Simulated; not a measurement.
**A point defect in ZrO$_{2}$**

Theory: DFT PBE, scalar-relativistic, plane waves, PAW. Settings: 420 eV cutoff, 2×2×2 k-mesh, Gaussian smearing of 0.01 eV, collinear spin.

Host crystal, relaxed:

```yaml
crystal:
  lattice:
    - [3.62100, 0.00000, 0.00000]
    - [0.00000, 3.62100, 0.00000]
    - [0.00000, 0.00000, 5.28244]
  atoms:
    - { symbol: Zr, position: [0.00000, 0.00000, 0.00000] }
    - { symbol: Zr, position: [0.50000, 0.50000, 0.50000] }
    - { symbol: O, position: [0.00000, 0.50000, 0.30719] }
    - { symbol: O, position: [0.00000, 0.50000, 0.80719] }
    - { symbol: O, position: [0.50000, 0.00000, 0.69281] }
    - { symbol: O, position: [0.50000, 0.00000, 0.19281] }
```

Supercell of 24 atoms, rows in host cell vectors: 0 -2 0; 2 0 0; -1 1 1. Atoms relax at the host's cell from a start displaced at random by 0.05 Å near the defect, so other minima may exist. The cell is small, so energies carry finite-size errors of tenths of an eV. The host's Kohn–Sham gap is 4.03 eV. Atoms are taken from and returned to the elements' standard states.

The starting moments were lost, and the run ended without a moment.

The defect is a foreign atom on a Zr site at (0.000, 0.000, 0.000) of the host cell.

```json
{"charge": "0", "E_f at the valence band top (eV)": "8.97", "moment (μB)": "0.00", "largest move (Å)": "0.26", "atoms near the site": "2 O at 1.94 Å, 1 O at 2.01 Å, 1 O at 2.02 Å, 2 O at 2.31 Å, 1 O at 2.74 Å, 1 O at 2.75 Å"}
```

(1) Which element is it? Judge by the nearest distance in charge 0 and covalent radii.
A. Rb
B. C
C. Ru
D. K
E. Cs

## Answers

(1) C. The nearest neighbour is O at 1.94 Å, and the summed covalent radii with O are 1.42 Å for C, 3.10 Å for Cs, 2.69 Å for K, 2.86 Å for Rb, 2.12 Å for Ru, so Ru fits best. Bonds can miss such sums by a tenth of an ångström or more.

This form isn't the usual stable structure of the compound.

Timing: 5 of the runs behind this (inputs of 2 to 24 atoms) needed 1.1 to 97 s of wall time each (median 11 s), on 1 to 4 threads of Arm Neoverse V2 or Intel Xeon 6975P-C (Granite Rapids), where recorded. For example: PBE single point, 1.1 s on 4 threads; PBE relaxation, 97 s on 4 threads. Launch command of the longest: `dft run input.yaml --threads 4 --pin off --max-ram 10240MiB --backend cpu --events-out ev --progress --plain --runs-dir out`. This isn't a like-for-like benchmark. Some machines were shared, so the times are rough. The program was a development build.
